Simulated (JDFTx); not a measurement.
The system is NbC (Niobocarbide).

```
Nb C
1.0
     0.00000    2.23455    2.23455
     2.23455    0.00000    2.23455
     2.23455    2.23455    0.00000
Nb C
1 1
Direct
  0.00000 0.00000 0.00000
  0.50000 0.50000 0.50000
```

Base run:

```yaml
Program: JDFTx 1.7.0 (patched build)
Functional: BLYP
Potentials_or_basis: PseudoDojo-SR-PBE-0.5-standard with smoothed tails
Cutoff: 1116 eV
Density_cutoff: 8925 eV
k_mesh: 10 × 10 × 10
Occupations: fermi-dirac, width 0.05 eV
Spin: no spin polarisation
```

Its results: band gap on the k mesh none (metal or under the smearing width); pressure 14.9 GPa.

Question: The run is repeated on the same cell with these changes: functional from BLYP to revPBE. What comes out?

Answer: Band gap on the k mesh none (metal or under the smearing width); pressure 5.5 GPa.

Caveats: the potentials were made for another functional, which shifts forces and pressure.

Wall-clock times with 2 atoms in the input: BLYP single point, 43 s; revPBE single point, 44 s. They ran on one thread of Arm Neoverse V2. Launch command: `jdftx -c 1 -i NbC.in -o NbC.out`. This isn't a like-for-like benchmark. The hosts were shared with other jobs, which can slow a run.
